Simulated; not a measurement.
An input for the program (CSO):

Contents of input.yaml:

```yaml
crystal:
  lattice:
    - [2.600716, -3.627861, 0.0]
    - [2.600716, 3.627861, 0.0]
    - [-0.93099, 0.0, 4.141623]
  atoms:
    - { symbol: S, position: [0.311682, 0.311682, 0.998505] }
    - { symbol: O, position: [0.783742, 0.783742, 0.436429] }
    - { symbol: C, position: [0.580387, 0.580387, 0.248345] }
kpoints:
  mp_grid: { grid: [7, 7, 7] }
scf:
  occupations: { method: fixed }
hamiltonian:
  xc: pbe
  pseudopotentials: { kind: all_electron, datasets: crystal }
output: {}
dielectric: {}
```

Potentials or basis: all-electron PAW datasets made for the crystal.

Launch:

```sh
$ dft run input.yaml --threads 2 --pin off --max-ram 6144MiB --backend cpu --events-out ev --progress --plain --runs-dir out
```

Q: How does this run end?

A: The run stopped without a result. It printed:

Output:

```text
[... 15 lines left out ...]
Error: memory limit exceeded: the `frozen response workspace` phase of `zone-centre response` needs 7.28 GiB against the run's memory maximum of 6.00 GiB; largest carriers: spread live shells 4.61 GiB, site augmentations 1.37 GiB, ion tables 0.76 GiB, unmodelled-tail allowance 0.30 GiB, wavefunctions 0.16 GiB; this run sums exchange and correlation above basis.xc_grid: 1 (its plan line states the level, which a resume's fixed deck keeps): xc box scratch, where this phase holds it, is freed by typing basis.xc_grid: 1 where that is served, the dense box, on which forces and the stress change with where the atoms sit on the grid; above 1 it holds sets of fields, each of the dense FFT grid's size, one where xc_sum_sets_ram_shed is told, and more where that grid is small for the threads, which a lower --threads can ease, or where more sets divide its points along the first axis more evenly am
```

The run behind this (3 atoms in its input) lasted 2.3 s of wall time on 2 threads of Arm Neoverse V1. The host was shared with other jobs. The program was a development build.
